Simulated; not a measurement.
# TaF3 (Pm-3m): notebook

Runs on TaF3. Level: r2SCAN. Tasks: single point, equation of state.

All numbers are computed with an electronic-structure code; they aren't measurements. Logs are shortened: lines on timing, memory, paths and dates and some standing lists are left out, and cuts for length are marked.

## Step 1: Starting point

It takes space group Pm-3m (No. 221, cubic). Conventional cell: a = 3.901 Å, b = 3.901 Å, c = 3.901 Å, α = 90.00°, β = 90.00°, γ = 90.00°. Around Ta (site symmetry m-3m) lie 6 F at 1.95 Å. Around F (site symmetry 4/mmm) lie 2 Ta at 1.95 Å.

## Step 2: Single point, r2SCAN, 13.95 Å³/atom (volume scaled by 0.94)

input.yaml

```yaml
crystal:
  lattice:
    - [3.8215613273, 0.0, 0.0]
    - [0.0, 3.8215613273, 0.0]
    - [0.0, 0.0, 3.8215613273]
  atoms:
    - { symbol: Ta, position: [0.0, 0.0, 0.0] }
    - { symbol: F, position: [0.0, 0.0, 0.5] }
    - { symbol: F, position: [0.0, 0.5, 0.0] }
    - { symbol: F, position: [0.5, 0.0, 0.0] }
hamiltonian:
  xc: r2scan
  pseudopotentials: { kind: paw }
kpoints:
  mp_grid: { grid: [7, 7, 7] }
scf:
  occupations: { method: fermi_dirac, width: 0.05 }
output:
  forces: true
  stress: true
  eigenvalues: true
```

Potentials or basis: built-in PAW.

Started as:

```bash
> dft run input.yaml --threads 2 --pin off --max-ram 5632MiB --backend cpu --events-out ev --progress --plain --runs-dir out
```

The program printed:

```text
Warning: RAYON_NUM_THREADS=2 ignored (pool sized by the plan → 2); use --threads N
Engine: dft, aarch64-unknown-linux-gnu
Pseudopotentials: kind: paw
Pseudopotential: Ta, paw, valence charge 13, recommended cutoff 500 eV (meta_gga), Ta.paw
Pseudopotential: F, paw, valence charge 7, recommended cutoff 500 eV (meta_gga), F.paw
Functional definition: r2SCAN
  parameter k0 = 0.174
  parameter k1 = 0.065
  parameter a1 = 4.9479
  exchange = r2scan_x(k0 = k0, k1 = k1, a1 = a1)
  correlation = r2scan_c
Crystal: 4 atoms, lattice volume = 55.811 Å³
Basis set: ecut = 500 eV, 1365 PW (Γ), exchange–correlation on 120×120×120 points (64 copies of the dense FFT grid, shifted against one another)
Bands: 21, of which v1, the nominal top of the filled ones, is band 17 counted from 1 (16 counted from 0)
Symmetry: 48 space group operations
Space group: Pm-3m (ITA 221), of the structure as read, at distance tolerance 3.8e-5 Å
k-points: 20 of 343
Non-local potential: Ta, projectors of the file, l = 0: 3, l = 1: 2, l = 2: 2, l = 3: 1
Non-local potential: F, projectors of the file, l = 0: 2, l = 1: 2, l = 2: 1
PAW form: soft (Blöchl's): semilocal exchange-correlation on the pseudo side does not see the compensation charge
PAW frozen core: Ta, regenerated for the run's functional (the file was generated under x = pbe(κ = 0.804, μ = 0.2195149727645171), c = pbe(β = 0.06672455060314922))
PAW frozen core: F, regenerated for the run's functional (the file was generated under x = pbe(κ = 0.804, μ = 0.2195149727645171), c = pbe(β = 0.06672455060314922))
PAW one-centre angular grid: Ta, 590 points (default); XC on 160 Gauss nodes
PAW one-centre angular grid: F, 302 points (default); XC on 160 Gauss nodes
Initial density: superposition of atomic densities (neutral atoms: chi_scale 0, normalization atom), corrected by the library's trained network
Initial wavefunctions: pseudopotential atomic-orbital guess
Functional: x = r2scan, c = r2scan; τ floored in thin density (d = 2e-4 eV/Å³)
SCF iter   1: F=—  HF=-12373.853675 eV  |F-HF|=—  |Δ(HF+E_count)|=         —  Δρ=7.32e-3  dr2=2.11e-2  dr2_τ=2.14e-1  ethr=1.77e-3  ⟨swp⟩=5.8  Hψ=2037  notcnv=0
preconditioner: auto → LDOS  [metal: Δε(μ)=0.034 eV  Ē_g=12.426 eV  σ=0.050 eV  W_gap=0.17  n_scr=18 (ndim 8)  ℏωp=22.2 eV  f_vac=0.249  D(μ)=4.17/eV (n_scr^D=32)  β→1.0]
SCF iter   2: F=—  HF=-12373.984068 eV  |F-HF|=—  |Δ(HF+E_count)|=   1.30e-1  Δρ=3.25e-3  dr2=8.53e-3  dr2_τ=2.45e-4  ethr=6.19e-5  ⟨swp⟩=2.5  Hψ=989  notcnv=0  defer=1
SCF iter   3: F=—  HF=-12373.982617 eV  |F-HF|=—  |Δ(HF+E_count)|=   1.45e-3  Δρ=2.14e-3  dr2=2.94e-3  dr2_τ=9.35e-5  ethr=2.51e-5  ⟨swp⟩=2.0  Hψ=477  notcnv=0  defer=1
SCF iter   4: F=—  HF=-12373.982057 eV  |F-HF|=—  |Δ(HF+E_count)|=   5.61e-4  Δρ=6.50e-4  dr2=1.65e-4  dr2_τ=1.25e-5  ethr=8.65e-6  ⟨swp⟩=2.0  Hψ=690  notcnv=0  defer=1
SCF iter   5: F=—  HF=-12373.982036 eV  |F-HF|=—  |Δ(HF+E_count)|=   2.04e-5  Δρ=2.23e-4  dr2=2.05e-5  dr2_τ=1.07e-6  ethr=4.84e-7  ⟨swp⟩=2.0  Hψ=750  notcnv=0  defer=1
SCF iter   6: F=—  HF=-12373.982033 eV  |F-HF|=—  |Δ(HF+E_count)|=   3.08e-6  Δρ=3.14e-5  dr2=8.07e-7  dr2_τ=6.33e-8  ethr=6.04e-8  ⟨swp⟩=2.0  Hψ=672  notcnv=0  defer=1
SCF iter   7: F=-12373.982033 eV  HF=-12373.982033 eV  |F-HF|=6.94e-9  |Δ(HF+E_count)|=   1.78e-7  Δρ=6.74e-6  dr2=4.29e-8  dr2_τ=1.26e-9  ethr=2.94e-10  ⟨swp⟩=3.2  Hψ=1780  notcnv=0
SCF 1 converged in 7 iterations: F = -12373.982033 eV  dr2 = 4.29e-8
SCF converged after 7 iterations
Free energy (F): -12373.982033 eV
Harris-Foulkes:  -12373.982033 eV  (|F-HF|=6.94e-9)
Internal energy: -12373.951281 eV  (E = F + TS)
E sigma→0 (E₀):  -12373.966657 eV
Entropy (-TS):   -0.030753 eV (-7.688 meV/atom)
Fermi energy:    11.170181 eV
--- Per-component energies (eV) ---
  E_band       = -384.115641
  E_kinetic    = 1009.342697
  E_local      = -3296.323829  (includes V_loc(G=0)·N_el)
  E_nonlocal   = 236.937951
  E_hartree    = 1267.146889
  E_xc         = -443.501280
  E_vxc        = -571.209189  (∫ρ·V_xc dr)
  E_paw        = -9036.199966  (= ΣΔE_a)
  E_vpaw       = -333.099411  (= ΣTr[D̂ρ^β])
  E_aug_tail   = 0.003549  (compensation charges beyond the density's cutoff)
  E_vtau       = 35.943853  (kinetic-family band-sum trace: ∫τ·v_τ [+ j·A + Jᵃ·Aᵃ] dr)
  E_ewald      = -2110.506837
  E_core_change = -0.850455  (= ΣΔE_core)
  E_smearing   = -0.030753  (= −TS)
  E_closure    = 0.000000  (closes the sum)
  Σ components = -12373.982033   (vs F -12373.982033, Δ=0.00e0)
--- Forces (eV/Å), atoms counted from 1 ---
  atom   1  Ta    -0.00000000     0.00000000    -0.00000000
  atom   2  F      0.00000000     0.00000000    -0.00000000
  atom   3  F      0.00000000     0.00000000     0.00000000
  atom   4  F      0.00000000    -0.00000000    -0.00000000
  max |Σ_I F_I| component: 1.95e-29 eV/Å
--- Stress (GPa, compression-positive) ---
       36.600449       0.000000       0.000000
        0.000000      36.600449       0.000000
        0.000000       0.000000      36.600449
  P = ⅓ Tr σ = 36.6004 GPa (366.004 kbar)
--- Band table (eV; the first three rows and the last of 20) ---
  k-point 0: bands = ["-60.9715", "-27.2915", "-27.2915", "-27.2915", "-20.1749", "-19.9062", "-19.9062", "0.0606", "0.0606", "0.0606", "0.8571", "0.8571", "0.8571", "1.0148", "1.0148", "1.0148", "9.8066", "9.8066", "9.8066", "10.4554", "14.4192"]
  k-point 1: bands = ["-60.9710", "-27.4117", "-27.2899", "-27.2899", "-20.1148", "-19.9048", "-19.6651", "-0.2905", "0.0570", "0.0570", "0.6178", "0.7510", "0.7510", "0.8277", "0.9906", "0.9906", "9.8248", "10.1392", "10.1392", "10.7738", "14.4486"]
  k-point 2: bands = ["-60.9700", "-27.6592", "-27.2863", "-27.2863", "-20.0853", "-19.9017", "-19.0116", "-1.4940", "0.0385", "0.0385", "0.2868", "0.5027", "0.5027", "0.7626", "0.9803", "0.9803", "9.8660", "10.8908", "10.8908", "11.6090", "14.5113"]
  k-point 19: bands = ["-60.9646", "-27.8216", "-27.8209", "-27.8209", "-18.4531", "-18.4388", "-18.4388", "-2.5671", "-2.5671", "-2.2842", "-1.3668", "-1.3463", "-1.3463", "1.5280", "1.5280", "1.5459", "12.9463", "13.0235", "13.0235", "14.3920", "17.8798"]
```

Run time: 3.9 s. Hardware: 2 threads of Arm Neoverse N1, shared host; peak memory 0.42 GiB.

What came out:

```
Free energy            : -12373.9820 eV
Pressure               : 36.6 GPa
Band gap on the k mesh : none (metal or under the smearing width)
```

Caveat: the PAW data sets come from PBE, with cores solved anew for the run's functional, which leaves a small shift of forces and pressure.

## Step 3: Single point, r2SCAN, 14.25 Å³/atom (volume scaled by 0.96)

Edit input.yaml of step 2 so:

```diff
@@ -2,5 +2,5 @@
   lattice:
-    - [3.8215613273, 0.0, 0.0]
-    - [0.0, 3.8215613273, 0.0]
-    - [0.0, 0.0, 3.8215613273]
+    - [3.8484746178, 0.0, 0.0]
+    - [0.0, 3.8484746178, 0.0]
+    - [0.0, 0.0, 3.8484746178]
   atoms:
```

Potentials or basis: built-in PAW.

Started as:

```bash
> dft run input.yaml --threads 2 --pin off --max-ram 5632MiB --backend cpu --events-out ev --progress --plain --runs-dir out
```

Run time: 4.1 s. Hardware: 2 threads of Arm Neoverse N1, shared host; peak memory 0.43 GiB.

Results (log left out):

```
Free energy            : -12374.2335 eV
Pressure               : 31.4 GPa
Band gap on the k mesh : none (metal or under the smearing width)
```

Caveat: the PAW data sets come from PBE, with cores solved anew for the run's functional, which leaves a small shift of forces and pressure.

## Step 4: Single point, r2SCAN, 14.55 Å³/atom (volume scaled by 0.98)

Edit input.yaml of step 3 so:

```diff
@@ -2,5 +2,5 @@
   lattice:
-    - [3.8484746178, 0.0, 0.0]
-    - [0.0, 3.8484746178, 0.0]
-    - [0.0, 0.0, 3.8484746178]
+    - [3.8750166607, 0.0, 0.0]
+    - [0.0, 3.8750166607, 0.0]
+    - [0.0, 0.0, 3.8750166607]
   atoms:
```

Started as:

```bash
> dft run input.yaml --threads 2 --pin off --max-ram 5632MiB --backend cpu --events-out ev --progress --plain --runs-dir out
```

It took 4.2 s on 2 threads of Arm Neoverse N1, shared host; peak memory 0.43 GiB.

The run converged. Its results:

| Quantity | Value |
| --- | --- |
| Free energy | -12374.4483 eV |
| Pressure | 26.7 GPa |
| Band gap on the k mesh | none (metal or under the smearing width) |

Caveat: the PAW data sets come from PBE, with cores solved anew for the run's functional, which leaves a small shift of forces and pressure.

## Step 5: Single point, r2SCAN, 14.84 Å³/atom

Edit input.yaml of step 4 so:

```diff
@@ -2,5 +2,5 @@
   lattice:
-    - [3.8750166607, 0.0, 0.0]
-    - [0.0, 3.8750166607, 0.0]
-    - [0.0, 0.0, 3.8750166607]
+    - [3.9012, 0.0, 0.0]
+    - [0.0, 3.9012, 0.0]
+    - [0.0, 0.0, 3.9012]
   atoms:
@@ -21 +21,5 @@
   eigenvalues: true
+  write_density: true
+  write_potential: true
+  elf: true
+  volumetric_format: npy
```

Started as:

```bash
> dft run input.yaml --threads 2 --pin off --max-ram 5632MiB --backend cpu --events-out ev --progress --plain --runs-dir out
```

It took 5 s on 2 threads of Arm Neoverse N1, shared host; peak memory 0.43 GiB.

It converged, with:

```yaml
Free_energy: -12374.6299 eV
Pressure: 22.4 GPa
Band_gap_on_the_k_mesh: none (metal or under the smearing width)
```

Caveat: the PAW data sets come from PBE, with cores solved anew for the run's functional, which leaves a small shift of forces and pressure.

## Step 6: Single point, r2SCAN, 15.14 Å³/atom (volume scaled by 1.02)

Edit input.yaml of step 5 so:

```diff
@@ -2,5 +2,5 @@
   lattice:
-    - [3.9012, 0.0, 0.0]
-    - [0.0, 3.9012, 0.0]
-    - [0.0, 0.0, 3.9012]
+    - [3.9270365145, 0.0, 0.0]
+    - [0.0, 3.9270365145, 0.0]
+    - [0.0, 0.0, 3.9270365145]
   atoms:
@@ -21,5 +21 @@
   eigenvalues: true
-  write_density: true
-  write_potential: true
-  elf: true
-  volumetric_format: npy
```

Potentials or basis: built-in PAW.

Started as:

```bash
> dft run input.yaml --threads 2 --pin off --max-ram 5632MiB --backend cpu --events-out ev --progress --plain --runs-dir out
```

Wall time 4 s (2 threads of Arm Neoverse N1, shared host); peak memory 0.43 GiB.

Results (log left out):

```yaml
Free_energy: -12374.7810 eV
Pressure: 18.5 GPa
Band_gap_on_the_k_mesh: none (metal or under the smearing width)
```

Caveat: the PAW data sets come from PBE, with cores solved anew for the run's functional, which leaves a small shift of forces and pressure.

## Step 7: Single point, r2SCAN, 15.44 Å³/atom (volume scaled by 1.04)

Edit input.yaml of step 6 so:

```diff
@@ -2,5 +2,5 @@
   lattice:
-    - [3.9270365145, 0.0, 0.0]
-    - [0.0, 3.9270365145, 0.0]
-    - [0.0, 0.0, 3.9270365145]
+    - [3.9525374662, 0.0, 0.0]
+    - [0.0, 3.9525374662, 0.0]
+    - [0.0, 0.0, 3.9525374662]
   atoms:
```

Started as:

```bash
> dft run input.yaml --threads 2 --pin off --max-ram 5632MiB --backend cpu --events-out ev --progress --plain --runs-dir out
```

Run time: 4.2 s. Hardware: 2 threads of Arm Neoverse N1, shared host; peak memory 0.43 GiB.

Results (log left out):

```yaml
Free_energy: -12374.9043 eV
Pressure: 14.9 GPa
Band_gap_on_the_k_mesh: none (metal or under the smearing width)
```

Caveat: the PAW data sets come from PBE, with cores solved anew for the run's functional, which leaves a small shift of forces and pressure.

## Step 8: Single point, r2SCAN, 15.73 Å³/atom (volume scaled by 1.06)

Edit input.yaml of step 7 so:

```diff
@@ -2,5 +2,5 @@
   lattice:
-    - [3.9525374662, 0.0, 0.0]
-    - [0.0, 3.9525374662, 0.0]
-    - [0.0, 0.0, 3.9525374662]
+    - [3.9777135428, 0.0, 0.0]
+    - [0.0, 3.9777135428, 0.0]
+    - [0.0, 0.0, 3.9777135428]
   atoms:
```

Started as:

```bash
> dft run input.yaml --threads 2 --pin off --max-ram 5632MiB --backend cpu --events-out ev --progress --plain --runs-dir out
```

It took 4.2 s on 2 threads of Arm Neoverse N1, shared host; peak memory 0.43 GiB.

Results (log left out):

| Quantity | Value |
| --- | --- |
| Free energy | -12375.0025 eV |
| Pressure | 11.7 GPa |
| Band gap on the k mesh | none (metal or under the smearing width) |

Caveat: the PAW data sets come from PBE, with cores solved anew for the run's functional, which leaves a small shift of forces and pressure.

## Step 9: Equation of state, r2SCAN

Potentials or basis: built-in PAW.

This step only gathers the single runs of the series.

What came out:

| Quantity | Value |
| --- | --- |
| Equilibrium volume | 17.08 Å³/atom (rough: see the caveat) |
| Bulk modulus | 120 GPa (rough) |

Energy against volume, from the lowest point:
```tsv
volume (Å³/atom)	energy (meV/atom)
13.953	255.12
14.250	192.24
14.547	138.55
14.843	93.15
15.140	55.36
15.437	24.54
15.734	0.00
```

Caveat: the minimum lies near or beyond the end of the volumes run; the PAW data sets were made with another functional, which shifts forces and pressure a little. Spin-orbit coupling is left out, which matters for the levels of Ta.
